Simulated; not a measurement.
## Gradients around a point defect in CaF2 with yttrium replacing Ca

Defect: yttrium replacing Ca, cell charge +1, 24 atoms; a supercell of CaF2 (fluorite type, Fm-3m) built from a measured structure from the Crystallography Open Database (COD), with all atoms left at the host's positions.

```cif
data_Ca7YF16
_symmetry_space_group_name_H-M 'Fm-3m'
_symmetry_Int_Tables_number 225
_cell_length_a 10.9240
_cell_length_b 10.9240
_cell_length_c 10.9240
_cell_angle_alpha 90.000
_cell_angle_beta 90.000
_cell_angle_gamma 90.000
loop_
_atom_site_label
_atom_site_type_symbol
_atom_site_symmetry_multiplicity
_atom_site_Wyckoff_symbol
_atom_site_fract_x
_atom_site_fract_y
_atom_site_fract_z
Y Y 4 a 0.0000 0.0000 0.0000
Ca2 Ca 24 d 0.2500 0.2500 0.0000
Ca8 Ca 4 b 0.5000 0.5000 0.5000
F9 F 32 f 0.1250 0.1250 0.1250
F12 F 32 f 0.6250 0.3750 0.3750
```

One atom of each set is listed; the run and its k-mesh use a cell of 24 atoms with edges of 7.72, 7.72, 7.72 Å.

All values are calculated (DFT, PBE, plane waves and PAW, scalar-relativistic, 420 eV cutoff, Γ-centred 3×3×3 k-points, Fermi–Dirac smearing 0.01 eV, cell charge +1), not measured.

V_zz is the principal component of the electric field gradient with the largest magnitude, η = (V_xx − V_yy)/V_zz and C_Q = eQV_zz/h.

Moments used: Q(43Ca) = -40.80 mb. A dash for C_Q marks nuclei without such a moment.

**Question.** What gradients do the nuclei at and around the defect feel?

**Answer.** The run is not spin-polarised.

```csv
site,atoms alike,distance (Å),V_zz (10²¹ V/m²),η,C_Q (MHz)
Y,1,0.00,0.00,–,–
F9,8,2.37,1.86,0.00,–
Ca2,6,3.86,0.76,0.89,-0.751
F12,8,4.53,-0.15,0.00,–
Ca8,1,5.46,0.00,–,0
```

In the pure host every site is cubic and has no gradient, so all of these come from the defect and its images.

The impurity has 8 F at 2.37 Å.

The defect repeats with the cell of 24 atoms, so it feels its images. Ca2, F12 and Ca8 lie about as near to a second image as to the first, so V_zz and η there (zeros too) aren't those beside a lone defect. A uniform background compensates the cell's charge. Without spin–orbit coupling (the program notes it for Y) the gradients can shift by some per cent, and by up to a factor of two, as the program warns. The neighbours have not yet relaxed around the defect (largest force 0.85 eV/Å), and relaxing can change the values around it severalfold. Where η is near 1 the sign of V_zz means little.

Time and hardware: a run of the calculation behind this (24 atoms in its input) took 24 s on one thread of Arm Neoverse V1. Command: `dft run input.yaml --threads 1 --pin off --max-ram 2560MiB --backend cpu --events-out ev --progress --plain --runs-dir out`. The machine was shared, and the program was a development build.
